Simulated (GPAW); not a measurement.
SrFeO3:

```
CELL_PARAMETERS angstrom
3.82881 0.00000 0.00000
0.00000 3.82881 0.00000
0.00000 0.00000 3.82881
ATOMIC_POSITIONS crystal
Sr 0.00000 0.00000 0.00000
Fe 0.50000 0.50000 0.50000
O 0.50000 0.50000 0.00000
O 0.50000 0.00000 0.50000
O 0.00000 0.50000 0.50000
```

The cell is a database's computed one.

Base run:

| Property | Result |
| --- | --- |
| Program | GPAW 26.7.0 |
| Functional | PBEsol |
| Potentials or basis | PAW data sets generated in the run's folder for this functional |
| Cutoff | 800 eV |
| Basis | pw |
| k mesh | 5 × 5 × 5 |
| Occupations | fermi-dirac, width 0.05 eV |
| Spin | collinear spin, ferromagnetic start |
| Starting moments | [0.0, 3.0, 0.0, 0.0, 0.0] μB |
| Hubbard terms | Fe d U = 4 eV |

Its results: band gap on the k mesh none (metal or under the smearing width); pressure 4.0 GPa; net moment 4.03 μB per cell; site moments Sr +0.01; Fe +3.75; O +0.04 μB.

Question: The run is repeated on the same cell with these changes: hubbard terms from Fe d U = 4 eV to none. What comes out?

Answer: Band gap on the k mesh none (metal or under the smearing width); pressure -4.7 GPa; net moment 3.10 μB per cell; site moments Sr +0.01; Fe +2.60; O +0.09 μB.

Caveats: a cell with one magnetic atom can't hold antiferromagnetic order, which such compounds often take; semilocal functionals often make such compounds metallic where correlation or magnetic order opens a gap, which also shifts bond lengths (some runs).

Not every run made on this cell is shown here.

Wall-clock times with 5 atoms in the input: PBEsol+U single point, 38 s; PBEsol single point, 39 s. They ran on one thread of Arm Neoverse V2. The times give a sense of scale, and aren't a controlled comparison. The hosts were shared with other jobs, which can slow a run.
